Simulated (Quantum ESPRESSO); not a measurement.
ZrIn under changes of volume

One of the cells (23.232 Å³/atom); the others are scaled copies at fixed shape and fractional positions:

```
In Zr
1.0
     1.61830    0.93433    5.12158
    -1.61830    0.93433    5.12158
     0.00000   -1.86865    5.12158
In Zr
1 1
Direct
  0.00000 0.00000 0.00000
  0.50000 0.50000 0.50000
```

The cell comes from a database or a generator and needn't be the stable form of this composition.

| Property | Result |
| --- | --- |
| Program | Quantum ESPRESSO 7.5 |
| Functional | PBE |
| Potentials or basis | SSSP 1.3 efficiency PBE |
| Cutoff | 748 eV |
| Density cutoff | 5987 eV |
| k mesh | 10 × 10 × 10 |
| Occupations | fermi-dirac, width 0.05 eV |
| Spin | no spin polarisation |

| volume (Å³/atom) | energy over the lowest point (meV/atom) | pressure (GPa) |
| --- | --- | --- |
| 21.838 | 20.48 | 5.4 |
| 22.303 | ? | ? |
| 22.767 | 1.23 | 1.3 |
| 23.232 | 0.00 | -0.4 |
| 23.696 | 3.63 | -2.0 |
| 24.161 | 11.62 | -3.5 |
| 24.626 | 23.53 | -4.7 |

Task: What does the run at 22.303 Å³/atom give?

Result: Energy over the lowest point 7.85 meV/atom; pressure 3.3 GPa.

Worked out: A Birch-Murnaghan fit of order 3 (a polynomial in V^(-2/3)) to the other rows has its minimum at 23.11 Å³/atom with B0 = V·E''(V) = 85 GPa and B' = 4.3 at fixed shape and positions, which overstates the stiffness. It gives 7.84 meV/atom at 22.303 Å³/atom, against the run's 7.85, and -dE/dV = 3.3 GPa, against 3.3.

Energies are extrapolated to zero smearing.

Cost: 7 timed runs behind this (PBE single point; inputs of 2 atoms) needed 3 to 3.8 min of wall time each (median 3.4 min), on one thread of Arm Neoverse V1. Launch command: `OMP_NUM_THREADS=1 pw.x -in pw.in > pw.out`. The hosts were shared with other jobs.
